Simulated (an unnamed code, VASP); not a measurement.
CdS in VASP and in the unnamed code

INCAR

```
SYSTEM = CdS
  PREC = Accurate
  ENCUT = 600
  EDIFF = 1E-6
  ISMEAR = 0
  SIGMA = 0.02
  LREAL = .FALSE.
  LASPH = .TRUE.
  NELM = 100
  ALGO = Normal
  ISIF = 3
  LWAVE = .FALSE.
  LCHARG = .FALSE.
  GGA = PE
  IVDW = 12
  IBRION = 2
  NSW = 70
  EDIFFG = -0.005
```

KPOINTS

```
Automatic mesh
0
G
  6 6 4
  0 0 0
```

File POSCAR:

```
CdS
1.0
    4.1969590873      0.0000000000      0.0000000000
   -2.0984795437      3.6346731883      0.0000000000
    0.0000000000      0.0000000000      6.8279106676
Cd S
2 2
Direct
    0.3333333333      0.6666666667     -0.0008015542
    0.6666666667      0.3333333333      0.4991984458
    0.3333333333      0.6666666667      0.3758015542
    0.6666666667      0.3333333333      0.8758015542
```

Input for the unnamed code:

```yaml
crystal:
  lattice:
    - [4.1969590873, 0.0, 0.0]
    - [-2.0984795437, 3.6346731883, 0.0]
    - [0.0, 0.0, 6.8279106676]
  atoms:
    - { symbol: Cd, position: [0.3333333333, 0.6666666667, -0.0008015542] }
    - { symbol: Cd, position: [0.6666666667, 0.3333333333, 0.4991984458] }
    - { symbol: S, position: [0.3333333333, 0.6666666667, 0.3758015542] }
    - { symbol: S, position: [0.6666666667, 0.3333333333, 0.8758015542] }
basis:
  ecutwfc: 420
kpoints:
  mp_grid: { grid: [6, 6, 4] }
hamiltonian:
  xc: pbe
  dispersion: d3bj
scf:
  occupations: { method: gaussian, width: 0.02 }
output:
  forces: true
  stress: true
  eigenvalues: true
relax:
  adjacent_minimum: "off"
  f_tol: 0.005
  max_steps: 50
  cell: { stress_tol: 0.05 }
```

Alike in both runs: task relaxation of cell and atoms; functional PBE; dispersion D3(BJ); k mesh 6 × 6 × 4; occupations gaussian, width 0.02 eV; no spin polarisation.

|  | VASP | unnamed code |
| --- | --- | --- |
| version | VASP 6.6.1 | unnamed code |
| potentials or method | VASP PAW PBE potentials, release 64 (Cd, S) | scalar-relativistic, plane waves, PAW |
| plane-wave cutoff (eV) | 600 | 420 |
| valence electrons in the cell | 36 | 52 |

```csv
,VASP,unnamed code,unnamed code less VASP
"gap on the k mesh at the Fermi level, each at its own relaxed structure (eV)",1.19,1.20,+0.008
relaxed volume (Å³/atom),25.21,25.09,-0.129
relaxed cell length with the largest relative difference (Å),4.152,4.144,-0.0077
energy change over the relaxation (meV/atom),-5,-6,-1.6
```

The two sets of potentials don't hold the same shells in valence.

A hybrid or GW would open this gap; PBE tends to underestimate it.

How long it took:

|  | VASP | unnamed code |
| --- | --- | --- |
| wall time | not given | 19 s |
| run on | 1 core | 1 thread |
| processor | AMD EPYC 7R43 (Zen 3) | Arm Neoverse V2 |
| launch command | `mpirun -np 1 vasp_std > vasp.out` | `dft run input.yaml --threads 1 --pin off --max-ram 2560MiB --backend cpu --events-out ev --progress --plain --runs-dir out` |

Each time is that of a single run on a shared host, so it is rough. The unnamed code's time covers its whole relaxation, of 4 steps. The unnamed code was a development build. These times show the scale of the cost.
